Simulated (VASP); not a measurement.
NiHg:

```
Hg Ni
1.0
     2.98399    0.00000    0.00000
     0.00000    2.98399    0.00000
     0.00000    0.00000    3.14000
Hg Ni
1 1
Direct
  0.00000 0.00000 0.00000
  0.50000 0.50000 0.50000
```

```yaml
Program: VASP 6.6.1
Task: single point
Functional: PBE
Potentials_or_basis: VASP PAW PBE potentials, release 64 (Hg, Ni)
Cutoff: 520 eV
k_mesh: 9 × 9 × 9
Occupations: fermi-dirac, width 0.05 eV
Spin: collinear spin, ferromagnetic start
Starting_moments: "[0.0, 1.0] μB"
```

On this cell: pressure 20.0 GPa; largest force under 0.003 eV/Å; net moment 0.00 μB per cell; band gap on the k mesh none (metal or under the smearing width).

The same run follows on a disturbed copy (atoms moved at random, drawn with an rms of 0.05 Å):

```
Hg Ni
1.0
     2.98399    0.00000    0.00000
     0.00000    2.98399    0.00000
     0.00000    0.00000    3.14000
Hg Ni
1 1
Direct
  0.00546 0.99824 0.02097
  0.50696 0.48982 0.50543
```

Problem. What does the disturbed cell give?

Solution. The energy (extrapolated to zero smearing) moves by +6.5 meV/atom; pressure 20.3 GPa; largest force 0.475 eV/Å; net moment 0.00 μB per cell; band gap on the k mesh none (metal or under the smearing width).

Forces in eV/Å, atoms in the order of the input:
```
Hg   0.035 -0.198 -0.430
Ni  -0.035  0.198  0.430
```

Stress tensor (GPa, compression positive):
```
20.84 -0.02 -0.04
-0.02 20.78  0.22
-0.04  0.22 19.17
```

Caveats: so large a pressure means that the cell lies far from this level's equilibrium, or that cutoff or potentials fall short (some runs).

Timing: of two timed runs behind this (PBE single point; inputs of 2 atoms), the shorter took 2.4 min of wall time and the longer 8.4 min, on one MPI rank of AMD EPYC 7R43 (Zen 3). Launch command: `mpirun -np 1 vasp_std > vasp.out`. The hosts were shared, so the times are rough.
